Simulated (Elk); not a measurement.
# Co under changes of volume

One of the cells (10.640 Å³/atom); the others are scaled copies at fixed shape and fractional positions:

```
Co
1.0
     2.47200    0.00000    0.00000
    -1.23600    2.14081    0.00000
     0.00000    0.00000    4.02114
Co
2
Direct
  0.66667 0.33333 0.75000
  0.33333 0.66667 0.25000
```

- Program: Elk 11.2.3 (patched build)
- Functional: PBEsol
- Potentials or basis: APW+lo converged
- rgkmax: 10
- k mesh: 12 × 12 × 7
- Occupations: fermi-dirac, width 0.05 eV
- Spin: collinear spin, ferromagnetic start
- Seed fields in the spheres: [2.0, 2.0] a.u.

```csv
volume (Å³/atom),energy over the lowest point (meV/atom),moment (μB per cell)
10.002,8.50,3.02
10.215,?,?
10.427,0.00,3.13
10.640,5.13,3.19
10.853,15.75,3.23
11.066,31.35,3.27
11.279,51.37,3.31
```

What does the run at 10.215 Å³/atom give?

Energy over the lowest point 0.85 meV/atom; moment 3.07 μB per cell.

Worked out: A Birch-Murnaghan fit of order 3 (a polynomial in V^(-2/3)) to the other rows has its minimum at 10.35 Å³/atom with B0 = V·E''(V) = 230 GPa and B' = 4.0 at fixed shape and positions, which overstates the stiffness. It gives 0.89 meV/atom at 10.215 Å³/atom, against the run's 0.85. A parabola through the other rows of the moment, of slope 0.27 μB per Å³/atom there, gives 3.08 μB, against the run's 3.07.

Energies are extrapolated to zero smearing.

Caveats: no other magnetic states were tried; some core charge leaks from the spheres.

Timing: 7 timed runs behind this (PBEsol equation of state; inputs of 2 atoms) needed 6.7 to 7.5 min of wall time each (median 7 min), on 2 threads of Arm Neoverse V2. Launch command: `OMP_NUM_THREADS=2 elk`. The hosts were shared, so the times are rough.
